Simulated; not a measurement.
Input and command of a plane-wave DFT calculation:

```yaml
crystal:
  lattice:
    - [3.318, 0.0, 0.0]
    - [0.0, 3.318, 0.0]
    - [0.0, 0.0, 3.318]
  atoms:
    - { symbol: Zr, position: [0.5, 0.5, 0.5] }
    - { symbol: Ir, position: [0.0, 0.0, 0.0] }
basis:
  ecutwfc: 420
kpoints:
  mp_grid: { grid: [6, 6, 6] }
hamiltonian:
  xc: pbe
scf:
  occupations: { method: gaussian, width: 0.1 }
output:
  forces: true
  stress: true
  eigenvalues: true
```

```bash
dft run input.yaml --threads 2 --pin off --max-ram 5120MiB --backend cpu --events-out ev --progress --plain --runs-dir out
```

Processor: Intel(R) Xeon(R) Platinum 8488C (Sapphire Rapids), 2 threads, on a host shared with other jobs.

Question: Estimate time, memory and problem size.

Answer: About 0.44 s on 2 threads of Intel(R) Xeon(R) Platinum 8488C (Sapphire Rapids) (shared host), peak memory 0.35 GiB. It solves 19 bands at 20 k points (the mesh reduced by symmetry) with about 739 plane waves, in 6 SCF iterations.
